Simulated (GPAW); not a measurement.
# MgB2 (P6/mmm) in GPAW: notebook

The runs below take MgB2 through relaxation of cell and atoms, with PBEsol+D3(BJ), PBEsol+D3(BJ)+ATM, PBEsol+D4.

Program: GPAW 26.7.0. These are calculated values, not measurements. Logs are shortened: lines on timing, memory, paths and dates and some standing lists are left out, and cuts for length are marked. The log counts tension as positive stress, the text compression.

## Step 1: Starting point

The structure is hexagonal, space group P6/mmm (No. 191). The conventional cell has a = 3.085 Å, b = 3.085 Å, c = 3.523 Å, α = 90.00°, β = 90.00°, γ = 120.00°. Mg (site symmetry 6/mmm) has 12 B at 2.51 Å as nearest neighbours. Around B (site symmetry -6m2) lie 3 B at 1.78 Å.

## Step 2: Relaxation of cell and atoms, PBEsol+D3(BJ)

run.py reads:

```python
from ase import Atoms
from ase.calculators.mixing import SumCalculator
from ase.filters import FrechetCellFilter
from ase.io import write
from ase.optimize import BFGS
from dftd3.ase import DFTD3
from gpaw import GPAW, PW, setup_paths

setup_paths.insert(0, '.')

atoms = Atoms(['Mg', 'B', 'B'],
              cell=[[3.085, 0.0, 0.0],
                    [-1.5425, 2.6716883707, 0.0],
                    [0.0, 0.0, 3.523]],
              scaled_positions=[[0.0, 0.0, 0.0],
                                [0.6666666667, 0.3333333333, 0.5],
                                [0.3333333333, 0.6666666667, 0.5]],
              pbc=True)

calc = GPAW(mode=PW(800),
            xc='PBEsol',
            kpts={'size': (7, 7, 6), 'gamma': True},
            occupations={'name': 'fermi-dirac', 'width': 0.05},
            nbands=17,
            convergence={'density': 1e-05, 'forces': 0.0001},
            maxiter=150,
            txt='gpaw.txt')
atoms.calc = SumCalculator([calc, DFTD3(method='pbesol', damping='d3bj')])
opt = BFGS(FrechetCellFilter(atoms), trajectory='relax.traj', logfile='-')
done = opt.run(fmax=0.02, steps=60)
calc.write('gs.gpw')
write('result.traj', atoms)
print('Converged:', done)
print('Cell:', atoms.cell.cellpar().round(4))
print('Volume:', round(atoms.get_volume(), 4))
print(atoms.get_scaled_positions().round(5))
```

Potentials or basis: PAW data sets generated in the run's folder for this functional, pw.

On the command line:

```bash
> gpaw-setup -f PBEsol B Mg
> OMP_NUM_THREADS=1 python run.py
```

gpaw.txt:

```text
__  _  _
 | _ |_)|_||  |
 |__||  | ||/\| - 26.7.0

Input parameters:
  mode=PW(ecut=800.0),
  convergence={'density': 1e-05, 'forces': 0.0001},
  kpts=MonkhorstPack(size=(7, 7, 6), gamma=True),
  maxiter=150,
  nbands=17,
  occupations=Occupations(name='fermi-dirac', width=0.05),
  xc=XC(name='PBEsol')

Diagonalizing LCAO Hamiltonian
Converting LCAO to pw mode

         B  B

       Mg

Atoms  # Å, Bohr magnetons
|   | symbol |         x |        y |        z |    initial magnetic moments |
|---|--------|-----------|----------|----------|-----------------------------|
| 0 |     Mg |  0.000000 | 0.000000 | 0.000000 | ( 0.0000,  0.0000,  0.0000) |
| 1 |      B |  1.542500 | 0.890563 | 1.761500 | ( 0.0000,  0.0000,  0.0000) |
| 2 |      B | -0.000000 | 1.781126 | 1.761500 | ( 0.0000,  0.0000,  0.0000) |

Unit cell  # Å
| periodic |         x |        y |        z |  lengths |     angles |
|----------|-----------|----------|----------|----------|------------|
|      yes |  3.085000 | 0.000000 | 0.000000 | 3.085000 |  90.000000 |
|      yes | -1.542500 | 2.671688 | 0.000000 | 3.085000 |  90.000000 |
|      yes |  0.000000 | 0.000000 | 3.523000 | 3.523000 | 120.000000 |

Number of symmetries: 24
Symmetry operations  # r_c * U_cc + t_c -> r_c
|    | kind |            matrix            |
|----|------|------------------------------|
|  0 |  σ   |  1, 1, 0,  0,-1, 0,  0, 0, 1 |
|  1 |  C2  |  1, 1, 0,  0,-1, 0,  0, 0,-1 |
|  2 |  C6  |  1, 1, 0, -1, 0, 0,  0, 0, 1 |
|  3 |  S6  |  1, 1, 0, -1, 0, 0,  0, 0,-1 |
|  4 |  E   |  1, 0, 0,  0, 1, 0,  0, 0, 1 |
|  5 |  σ   |  1, 0, 0,  0, 1, 0,  0, 0,-1 |
|  6 |  σ   |  1, 0, 0, -1,-1, 0,  0, 0, 1 |
|  7 |  C2  |  1, 0, 0, -1,-1, 0,  0, 0,-1 |
|  8 |  σ   |  0, 1, 0,  1, 0, 0,  0, 0, 1 |
|  9 |  C2  |  0, 1, 0,  1, 0, 0,  0, 0,-1 |
| 10 |  C3  |  0, 1, 0, -1,-1, 0,  0, 0, 1 |
| 11 |  S3  |  0, 1, 0, -1,-1, 0,  0, 0,-1 |
| 12 |  C6  |  0,-1, 0,  1, 1, 0,  0, 0, 1 |
| 13 |  S6  |  0,-1, 0,  1, 1, 0,  0, 0,-1 |
[... 182 lines left out ...]
|          4 |        -5.264 |     2.000 |
|          5 |         4.208 |     2.000 |
|          6 |         7.494 |     0.000 |
|          7 |         7.494 |     0.000 |
|          8 |         8.778 |     0.000 |
|          9 |        13.401 |     0.000 |
|         10 |        13.401 |     0.000 |
|         11 |        15.245 |     0.000 |
|         12 |        17.074 |     0.000 |
|         13 |        19.706 |     0.000 |
|        ... |               |           |
|         16 |        26.173 |     0.000 |

No gap
No difference between direct/indirect transitions

Stress tensor  # eV/Ang^3
|        x |        y |        z |
|----------|----------|----------|
| 0.025196 | 0.000000 | 0.000000 |
| 0.000000 | 0.025196 | 0.000000 |
| 0.000000 | 0.000000 | 0.010770 |

Forces  # eV/Ang
|        x |        y |       z |
|----------|----------|---------|
| -0.00000 |  0.00000 | 0.00000 |  # Mg   0
|  0.00000 |  0.00000 | 0.00000 |  # B    1
|  0.00000 | -0.00000 | 0.00000 |  # B    2

Interpolating wave functions to new cell

         B  B

       Mg

Atoms  # Å, Bohr magnetons
|   | symbol |         x |         y |        z |    initial magnetic moments |
|---|--------|-----------|-----------|----------|-----------------------------|
| 0 |     Mg | -0.000000 | -0.000000 | 0.000000 | ( 0.0000,  0.0000,  0.0000) |
| 1 |      B |  1.538953 |  0.888515 | 1.758632 | ( 0.0000,  0.0000,  0.0000) |
| 2 |      B | -0.000000 |  1.777030 | 1.758632 | ( 0.0000,  0.0000,  0.0000) |

Unit cell  # Å
| periodic |         x |        y |        z |  lengths |     angles |
|----------|-----------|----------|----------|----------|------------|
|      yes |  3.077906 | 0.000000 | 0.000000 | 3.077906 |  90.000000 |
|      yes | -1.538953 | 2.665544 | 0.000000 | 3.077906 |  90.000000 |
|      yes |  0.000000 | 0.000000 | 3.517265 | 3.517265 | 120.000000 |

Number of symmetries: 24
Symmetry operations  # r_c * U_cc + t_c -> r_c
|    | kind |            matrix            |
|----|------|------------------------------|
|  0 |  σ   |  1, 1, 0,  0,-1, 0,  0, 0, 1 |
|  1 |  C2  |  1, 1, 0,  0,-1, 0,  0, 0,-1 |
|  2 |  C6  |  1, 1, 0, -1, 0, 0,  0, 0, 1 |
|  3 |  S6  |  1, 1, 0, -1, 0, 0,  0, 0,-1 |
|  4 |  E   |  1, 0, 0,  0, 1, 0,  0, 0, 1 |
|  5 |  σ   |  1, 0, 0,  0, 1, 0,  0, 0,-1 |
|  6 |  σ   |  1, 0, 0, -1,-1, 0,  0, 0, 1 |
|  7 |  C2  |  1, 0, 0, -1,-1, 0,  0, 0,-1 |
|  8 |  σ   |  0, 1, 0,  1, 0, 0,  0, 0, 1 |
|  9 |  C2  |  0, 1, 0,  1, 0, 0,  0, 0,-1 |
| 10 |  C3  |  0, 1, 0, -1,-1, 0,  0, 0, 1 |
| 11 |  S3  |  0, 1, 0, -1,-1, 0,  0, 0,-1 |
| 12 |  C6  |  0,-1, 0,  1, 1, 0,  0, 0, 1 |
| 13 |  S6  |  0,-1, 0,  1, 1, 0,  0, 0,-1 |
[... 143 lines left out ...]
SCF iterations
|iter     | |      energy | eigst |  dens |force |
|---------|-|-------------|-------|-------|------|
|iter:   1| |  -16.431621 | -2.69 |       |      |
|iter:   2| |  -16.431605 | -5.29 | -2.93 |      |
|iter:   3| |  -16.431496c| -5.52 | -2.96 |      |
|iter:   4| |  -16.431498c| -6.77 | -3.69 |      |
|iter:   5| |  -16.431498c| -7.82c| -4.23 |      |
|iter:   6| |  -16.431498c| -8.88c| -4.90 |      |
|iter:   7| |  -16.431498c| -9.08c| -5.89c|      |
|iter:   8| |  -16.431498c|-10.32c| -6.40c|-16.11c|

Converged in 8 steps
Energy contributions relative to reference atoms: (reference = -6769.400023)

Energy contributions:
  Kinetic:          10.864317
  Coulomb:          -6.826895
  Zero:             -0.034484
  External:          0.000000
  Xc:              -20.430961
  Entropy:          -0.006949
  Spinorbit:         0.000000
  ----------------------------
  Free energy:     -16.434972
  Extrapolated:    -16.431498
[... 11 lines left out ...]
|          4 |        -5.246 |     2.000 |
|          5 |         4.245 |     2.000 |
|          6 |         7.558 |     0.000 |
|          7 |         7.558 |     0.000 |
|          8 |         8.838 |     0.000 |
|          9 |        13.491 |     0.000 |
|         10 |        13.491 |     0.000 |
|         11 |        15.380 |     0.000 |
|         12 |        17.189 |     0.000 |
|         13 |        19.838 |     0.000 |
|        ... |               |           |
|         16 |        26.331 |     0.000 |

No gap
No difference between direct/indirect transitions

Stress tensor  # eV/Ang^3
|         x |         y |        z |
|-----------|-----------|----------|
|  0.018249 | -0.000000 | 0.000000 |
| -0.000000 |  0.018249 | 0.000000 |
|  0.000000 |  0.000000 | 0.007043 |

Forces  # eV/Ang
|        x |       y |       z |
|----------|---------|---------|
|  0.00000 | 0.00000 | 0.00000 |  # Mg   0
| -0.00000 | 0.00000 | 0.00000 |  # B    1
|  0.00000 | 0.00000 | 0.00000 |  # B    2

Interpolating wave functions to new cell

         B  B

       Mg

Atoms  # Å, Bohr magnetons
|   | symbol |         x |         y |         z |    initial magnetic moments |
|---|--------|-----------|-----------|-----------|-----------------------------|
| 0 |     Mg |  0.000000 | -0.000000 | -0.000000 | ( 0.0000,  0.0000,  0.0000) |
| 1 |      B |  1.515807 |  0.875152 |  1.739095 | ( 0.0000,  0.0000,  0.0000) |
| 2 |      B | -0.000000 |  1.750304 |  1.739095 | ( 0.0000,  0.0000,  0.0000) |

Unit cell  # Å
| periodic |         x |        y |         z |  lengths |     angles |
|----------|-----------|----------|-----------|----------|------------|
|      yes |  3.031615 | 0.000000 |  0.000000 | 3.031615 |  90.000000 |
|      yes | -1.515807 | 2.625455 | -0.000000 | 3.031615 |  90.000000 |
|      yes |  0.000000 | 0.000000 |  3.478190 | 3.478190 | 120.000000 |

Number of symmetries: 24
Symmetry operations  # r_c * U_cc + t_c -> r_c
|    | kind |            matrix            |
|----|------|------------------------------|
|  0 |  σ   |  1, 1, 0,  0,-1, 0,  0, 0, 1 |
|  1 |  C2  |  1, 1, 0,  0,-1, 0,  0, 0,-1 |
|  2 |  C6  |  1, 1, 0, -1, 0, 0,  0, 0, 1 |
|  3 |  S6  |  1, 1, 0, -1, 0, 0,  0, 0,-1 |
|  4 |  E   |  1, 0, 0,  0, 1, 0,  0, 0, 1 |
|  5 |  σ   |  1, 0, 0,  0, 1, 0,  0, 0,-1 |
|  6 |  σ   |  1, 0, 0, -1,-1, 0,  0, 0, 1 |
|  7 |  C2  |  1, 0, 0, -1,-1, 0,  0, 0,-1 |
|  8 |  σ   |  0, 1, 0,  1, 0, 0,  0, 0, 1 |
|  9 |  C2  |  0, 1, 0,  1, 0, 0,  0, 0,-1 |
| 10 |  C3  |  0, 1, 0, -1,-1, 0,  0, 0, 1 |
| 11 |  S3  |  0, 1, 0, -1,-1, 0,  0, 0,-1 |
| 12 |  C6  |  0,-1, 0,  1, 1, 0,  0, 0, 1 |
| 13 |  S6  |  0,-1, 0,  1, 1, 0,  0, 0,-1 |
[... 196 lines left out ...]
Stress tensor  # eV/Ang^3
|         x |         y |         z |
|-----------|-----------|-----------|
| -0.031982 |  0.000000 |  0.000000 |
|  0.000000 | -0.031982 |  0.000000 |
|  0.000000 |  0.000000 | -0.020248 |

Forces  # eV/Ang
|       x |        y |       z |
|---------|----------|---------|
| 0.00000 |  0.00000 | 0.00000 |  # Mg   0
| 0.00000 | -0.00000 | 0.00000 |  # B    1
| 0.00000 |  0.00000 | 0.00000 |  # B    2

Interpolating wave functions to new cell

         B  B

       Mg

Atoms  # Å, Bohr magnetons
|   | symbol |         x |         y |         z |    initial magnetic moments |
|---|--------|-----------|-----------|-----------|-----------------------------|
| 0 |     Mg | -0.000000 | -0.000000 | -0.000000 | ( 0.0000,  0.0000,  0.0000) |
| 1 |      B |  1.516835 |  0.875745 |  1.739206 | ( 0.0000,  0.0000,  0.0000) |
| 2 |      B | -0.000000 |  1.751491 |  1.739206 | ( 0.0000,  0.0000,  0.0000) |

Unit cell  # Å
| periodic |         x |        y |         z |  lengths |     angles |
|----------|-----------|----------|-----------|----------|------------|
|      yes |  3.033671 | 0.000000 |  0.000000 | 3.033671 |  90.000000 |
|      yes | -1.516835 | 2.627236 | -0.000000 | 3.033671 |  90.000000 |
|      yes |  0.000000 | 0.000000 |  3.478413 | 3.478413 | 120.000000 |

Number of symmetries: 24
Symmetry operations  # r_c * U_cc + t_c -> r_c
|    | kind |            matrix            |
|----|------|------------------------------|
|  0 |  σ   |  1, 1, 0,  0,-1, 0,  0, 0, 1 |
|  1 |  C2  |  1, 1, 0,  0,-1, 0,  0, 0,-1 |
|  2 |  C6  |  1, 1, 0, -1, 0, 0,  0, 0, 1 |
|  3 |  S6  |  1, 1, 0, -1, 0, 0,  0, 0,-1 |
|  4 |  E   |  1, 0, 0,  0, 1, 0,  0, 0, 1 |
|  5 |  σ   |  1, 0, 0,  0, 1, 0,  0, 0,-1 |
|  6 |  σ   |  1, 0, 0, -1,-1, 0,  0, 0, 1 |
|  7 |  C2  |  1, 0, 0, -1,-1, 0,  0, 0,-1 |
|  8 |  σ   |  0, 1, 0,  1, 0, 0,  0, 0, 1 |
|  9 |  C2  |  0, 1, 0,  1, 0, 0,  0, 0,-1 |
| 10 |  C3  |  0, 1, 0, -1,-1, 0,  0, 0, 1 |
| 11 |  S3  |  0, 1, 0, -1,-1, 0,  0, 0,-1 |
| 12 |  C6  |  0,-1, 0,  1, 1, 0,  0, 0, 1 |
| 13 |  S6  |  0,-1, 0,  1, 1, 0,  0, 0,-1 |
[... 942 lines left out ...]
Forces  # eV/Ang
|        x |        y |       z |
|----------|----------|---------|
| -0.00000 | -0.00000 | 0.00000 |  # Mg   0
| -0.00000 |  0.00000 | 0.00000 |  # B    1
|  0.00000 |  0.00000 | 0.00000 |  # B    2

# Writing to gs.gpw (mode='')
```

Wall time 2.5 min (1 thread of Intel Xeon at 2.50GHz (Skylake/Cascade Lake), shared host); peak memory 0.24 GiB.

What came out:

| Item | Value |
| --- | --- |
| Free energy | -17.1655 eV |
| Relaxed volume | 9.23 Å³/atom |
| Relaxed cell | a = 3.038 Å, b = 3.038 Å, c = 3.464 Å, α = 90.00°, β = 90.00°, γ = 120.00° |
| Space group after relaxing (to 0.05 Å) | P6/mmm (No. 191) |
| Energy gained by relaxing | 10.1 meV/atom |
| Ionic steps | 7 |
| Pressure after relaxing | -0.2 GPa |
| Band gap on the k mesh | none (metal or under the smearing width) |
| Dispersion energy per atom | -0.246 eV |

Step by step:
| step | energy change (eV) | largest force (eV/Å) | pressure (GPa) | volume (Å³) |
| --- | --- | --- | --- | --- |
| 1 | 0.0000 | 0.0000 | -7.22 | 29.04 |
| 2 | -0.0076 | 0.0000 | -6.33 | 28.86 |
| 3 | -0.0299 | 0.0000 | 0.15 | 27.68 |
| 4 | -0.0301 | 0.0000 | -0.11 | 27.72 |
| 5 | -0.0302 | 0.0000 | -0.31 | 27.75 |
| 6 | -0.0304 | 0.0000 | -0.36 | 27.74 |
| 7 | -0.0304 | 0.0000 | -0.18 | 27.69 |

Final structure:
```
Mg B
1.0
     3.03844    0.00000    0.00000
    -1.51922    2.63137    0.00000
     0.00000    0.00000    3.46388
Mg B
1 2
Direct
  0.00000 0.00000 0.00000
  0.66667 0.33333 0.50000
  0.33333 0.66667 0.50000
```

Caveat: the real-space grid changes only in steps as the cell moves; pairwise dispersion overbinds metals, which lowers pressure and volume.

## Step 3: Relaxation of cell and atoms, PBEsol+D3(BJ)+ATM

run.py, as its differences from that of step 2:

```diff
@@ -27,3 +27,3 @@
             txt='gpaw.txt')
-atoms.calc = SumCalculator([calc, DFTD3(method='pbesol', damping='d3bj')])
+atoms.calc = SumCalculator([calc, DFTD3(damping='d3bj', params_tweaks=dict(method='pbesol', atm=True))])
 opt = BFGS(FrechetCellFilter(atoms), trajectory='relax.traj', logfile='-')
```

Potentials or basis: PAW data sets generated in the run's folder for this functional, pw.

On the command line:

```bash
> gpaw-setup -f PBEsol B Mg
> OMP_NUM_THREADS=1 python run.py
```

Run time: 2.9 min. Hardware: 1 thread of Intel Xeon at 2.50GHz (Skylake/Cascade Lake), shared host; peak memory 0.26 GiB.

Results (log left out):

| Item | Value |
| --- | --- |
| Free energy | -17.0904 eV |
| Relaxed volume | 9.28 Å³/atom |
| Relaxed cell | a = 3.043 Å, b = 3.043 Å, c = 3.473 Å, α = 90.00°, β = 90.00°, γ = 120.00° |
| Space group after relaxing (to 0.05 Å) | P6/mmm (No. 191) |
| Energy gained by relaxing | 8.0 meV/atom |
| Ionic steps | 7 |
| Pressure after relaxing | -0.1 GPa |
| Band gap on the k mesh | none (metal or under the smearing width) |
| Dispersion energy per atom | -0.220 eV |

Step by step:
| step | energy change (eV) | largest force (eV/Å) | pressure (GPa) | volume (Å³) |
| --- | --- | --- | --- | --- |
| 1 | 0.0000 | 0.0000 | -6.46 | 29.04 |
| 2 | -0.0061 | 0.0000 | -5.65 | 28.88 |
| 3 | -0.0237 | 0.0000 | 0.10 | 27.84 |
| 4 | -0.0238 | 0.0000 | -0.10 | 27.87 |
| 5 | -0.0239 | 0.0000 | -0.26 | 27.89 |
| 6 | -0.0240 | 0.0000 | -0.30 | 27.88 |
| 7 | -0.0240 | 0.0000 | -0.15 | 27.85 |

Final structure:
```
Mg B
1.0
     3.04265    0.00000    0.00000
    -1.52133    2.63501    0.00000
     0.00000    0.00000    3.47306
Mg B
1 2
Direct
  0.00000 0.00000 0.00000
  0.66667 0.33333 0.50000
  0.33333 0.66667 0.50000
```

Levels at points of the mesh, in eV from the Fermi level:
```tsv
k point	band 6	band 7	band 8	band 9	band 10	band 11
(0.00, 0.00, 0.00)	-2.86	0.53	0.53	1.89	6.59	6.59
(0.00, 0.00, 0.50)	-7.48	0.92	0.92	6.90	6.90	8.34
```

Caveat: the real-space grid changes only in steps as the cell moves; pairwise dispersion overbinds metals, which lowers pressure and volume.

(Continued in part 2 of 2.)
